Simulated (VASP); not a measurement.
Crystal: TlCl.

```
CELL_PARAMETERS angstrom
0.00000 3.21955 3.21955
3.21955 0.00000 3.21955
3.21955 3.21955 0.00000
ATOMIC_POSITIONS crystal
Tl 0.00000 0.00000 0.00000
Cl 0.50000 0.50000 0.50000
```

The cell comes from a database or a generator and needn't be the stable form of this composition.

* Program: VASP 6.6.1
* Task: relaxation of cell and atoms
* Functional: PBE
* Potentials or basis: VASP PAW PBE potentials, release 64 (Tl_d, Cl)
* Cutoff: 600 eV
* k mesh: 8 × 8 × 8
* Occupations: gaussian, width 0.02 eV
* Spin: no spin polarisation

At the start: pressure 0.8 GPa; volume 33.37 Å³/atom.

Problem. How do energy, volume and symmetry change on relaxing?

Solution. Over 4 steps the energy falls by 3.6 meV/atom and the volume is 34.78 Å³/atom (+4.2 %); space group Fm-3m (No. 225, to 0.05 Å).

Step by step:
```csv
step,energy change (eV),largest force (eV/Å),pressure (GPa),volume (Å³)
1,0.0000,0.0000,0.84,66.74
2,-0.0061,0.0000,0.30,68.46
3,-0.0072,0.0000,0.05,69.36
4,-0.0072,0.0000,0.01,69.55
```

Final structure:
```
Tl Cl
1.0
     0.00000    3.26405    3.26405
     3.26405    0.00000    3.26405
     3.26405    3.26405    0.00000
Tl Cl
1 1
Direct
  0.00000 0.00000 0.00000
  0.50000 0.50000 0.50000
```

The PBE cell relaxation behind this (2 atoms in its input) needed 45 s (wall time) on one MPI rank of AMD EPYC 9R45 (Zen 5). Launch command: `mpirun -np 1 vasp_std > vasp.out`. The host was shared with other jobs, which can slow a run.
